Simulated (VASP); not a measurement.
A run of VASP 6.6.1:

File INCAR:

```
  PREC = Accurate
  ENCUT = 520
  EDIFF = 1E-6
  ISMEAR = 0
  SIGMA = 0.02
  LREAL = F
  LASPH = T
  NELM = 100
  ALGO = Fast
  ISIF = 2
  LWAVE = F
  LCHARG = F
  GGA = PE
  IVDW = 12
  NBANDS = 28
```

KPOINTS

```
Automatic mesh
0
Gamma
  10 10 10
```

File POSCAR:

```
GeS
1.0
    1.9158954609     -5.3076323478      0.0000000000
    1.9158954609      5.3076323478      0.0000000000
    0.0000000000      0.0000000000      3.8199294906
Ge S
2 2
Direct
    0.8691170073      0.1308829927      0.2500000000
    0.1308829927      0.8691170073      0.7500000000
    0.6444952618      0.3555047382      0.2500000000
    0.3555047382      0.6444952618      0.7500000000
```

Potentials or basis: VASP PAW PBE potentials, release 64 (Ge_d, S).

Launch:

```sh
$ cat potpaw_PBE.64/Ge_d/POTCAR potpaw_PBE.64/S/POTCAR > POTCAR
$ mpirun -np 1 vasp_std > vasp.out
```

Hardware: 1 thread of Intel(R) Xeon(R) Platinum 8488C (Sapphire Rapids) (shared host).

Question: Estimate the wall time of this run.

Answer: Run time: 5.4 min on 1 thread of Intel(R) Xeon(R) Platinum 8488C (Sapphire Rapids) (shared host), peak memory 0.46 GiB. Counts: scf iterations 14, k points 186.
